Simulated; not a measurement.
CsCl: stationary points along a deformation path

Computed with DFT r2SCAN, scalar-relativistic, plane waves, PAW. Settings: plane waves to 500 eV, k-mesh 6×6×6 (Γ-centred), Gaussian smearing 0.05 eV. No spin polarisation. Energies are free energies at this smearing, counted from the undisturbed cell; pressure is positive in compression.

Reference structure (as given, not relaxed at this level; it stands at -0.1 GPa; this rock-salt form isn't the usual structure):

```yaml
crystal:
  lattice:
    - [0.00000, 3.51000, 3.51000]
    - [3.51000, 0.00000, 3.51000]
    - [3.51000, 3.51000, 0.00000]
  atoms:
    - { symbol: Cs, position: [0.00000, 0.00000, 0.00000] }
    - { symbol: Cl, position: [0.50000, 0.50000, 0.50000] }
```

At fixed volume and fractional coordinates, lengths along (0.577, 0.577, 0.577) are scaled against those across it; ρ is that ratio over its starting value. V = 43.244 Å³/atom. Δσ is the stress along the axis less the mean stress across it (compression positive).

| ρ | ΔE (meV/atom) | Δσ (GPa) | space group |
| --- | --- | --- | --- |
| 0.500 | 60.1 | 0.00 | Pm-3m |
| 0.600 | 56.1 | 0.38 | R-3m |
| 0.710 | 37.4 | 0.79 | R-3m |
| 0.850 | 11.7 | 0.69 | R-3m |
| 0.930 | 2.7 | 0.39 | R-3m |
| 1.000 | 0.0 | 0.00 | Fm-3m |
| 1.080 | 3.9 | -0.61 | R-3m |
| 1.200 | 26.6 | -1.89 | R-3m |
| 1.410 | 125.4 | -5.22 | R-3m |
| 1.700 | 398.4 | -11.41 | R-3m |
| 2.000 | 831.8 | -18.43 | R-3m |

How does the stress give the slope of the energy, and where is the energy stationary?

Along the path d ln(length) is 2/3 d ln ρ on the axis and −1/3 d ln ρ across it, so dE/d ln ρ = −(2/3) V Δσ: the energy falls with ρ where Δσ is positive. Δσ vanishes or changes sign at ρ = 0.500 (Pm-3m, an end of the scan), at 60.1 meV/atom; at ρ = 1.000 (Fm-3m), a minimum at 0.0 meV/atom. Pairs of stationary points between two samples would go unseen, and could change a minimum read from distant neighbours into a maximum. At ρ = 0.500, 1.000 the cell is cubic, where symmetry alone makes the stress isotropic and the slope zero.

Which shear constant sets the curvature at ρ = 1?

For a cubic crystal E/V = (2/3) C (ln ρ)² with C = C44, so Δσ = −2C ln ρ. The parabola of Δσ against ln ρ through ρ = 0.930, 1 and 1.080 gives C ≈ 3.3 GPa with the ions clamped, rough because the steps are large.

Time and hardware: 11 of the runs behind this (r2SCAN single point; inputs of 2 atoms) needed 4.1 to 7.5 s of wall time each (median 6.3 s), on one thread of Arm Neoverse V1 or Intel Xeon Platinum 8259CL (Skylake/Cascade Lake). Launch command: `dft run input.yaml --threads 1 --pin off --max-ram 2560MiB --backend cpu --events-out ev --progress --plain --runs-dir out`. The hosts were shared, so the times are rough. The program was a development build.
